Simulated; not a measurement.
Cs2ThCl6 under changes of volume

One of the cells (34.356 Å³/atom); the others are scaled copies at fixed shape and fractional positions:

```
Th Cs Cl
1.0
     7.66443    0.00000    0.00000
    -3.83221    6.63759    0.00000
     0.00000    0.00000    6.07799
Th Cs Cl
1 2 6
Direct
  0.00000 0.00000 0.00000
  0.66667 0.33333 0.25000
  0.33333 0.66667 0.75000
  0.82200 0.64400 0.74400
  0.35600 0.17800 0.74400
  0.82200 0.17800 0.74400
  0.64400 0.82200 0.25600
  0.17800 0.35600 0.25600
  0.17800 0.82200 0.25600
```

* Program: an electronic-structure code
* Functional: PBE
* Potentials or basis: built-in PAW
* Cutoff: 420 eV (not typed: the program's choice for these potentials)
* k mesh: 4 × 4 × 5
* Occupations: fermi-dirac, width 0.05 eV
* Spin: no spin polarisation

| volume (Å³/atom) | energy over the lowest point (meV/atom) | pressure (GPa) | gap on the mesh (eV) | largest force (eV/Å) |
| --- | --- | --- | --- | --- |
| 32.335 | 0.00 | -0.5 | 4.04 | 0.999 |
| 33.009 | 3.63 | -1.2 | 3.93 | 1.110 |
| 33.683 | 9.79 | -1.7 | 3.83 | 1.211 |
| 34.356 | 18.21 | -2.2 | 3.72 | 1.304 |
| 35.030 | 28.62 | -2.7 | 3.62 | 1.390 |
| 35.704 | ? | ? | ? | ? |

Q: What does the run at 35.704 Å³/atom give?

A: Energy over the lowest point 40.81 meV/atom; pressure -3.1 GPa; gap on the mesh 3.52 eV; largest force 1.469 eV/Å.

Worked out: A Birch-Murnaghan fit of order 3 (a polynomial in V^(-2/3)) to the other rows has its minimum at 31.83 Å³/atom, just outside them, with B0 = V·E''(V) = 35 GPa and B' = 4.7 at fixed shape and positions, which overstates the stiffness. It gives 40.80 meV/atom at 35.704 Å³/atom, against the run's 40.81, and -dE/dV = -3.1 GPa, against -3.1. A straight line through the other rows of the gap, of slope -5.25 eV per unit of ln V, extrapolates to 3.52 eV, against the run's 3.52.

Energies are extrapolated to zero smearing.

Caveats: odd divisions of the mesh miss points on the zone boundary, where band edges often lie, so the gap on the mesh can be too wide; spin-orbit coupling is left out, which moves the levels of the heavy elements; forces of over 1 eV/Å show positions far from the minimum, so gaps and moduli don't describe the material at rest (some runs).

A mesh can miss the band edges.

Timing: 6 timed runs behind this (PBE single point; inputs of 9 atoms) needed 3.6 to 5.3 s of wall time each (median 4.5 s), on 4 threads of Arm Neoverse V1. Launch command: `dft run input.yaml --threads 4 --pin off --max-ram 10240MiB --backend cpu --events-out ev --progress --plain --runs-dir out`. The hosts were shared, so the times are rough. The program was a development build.
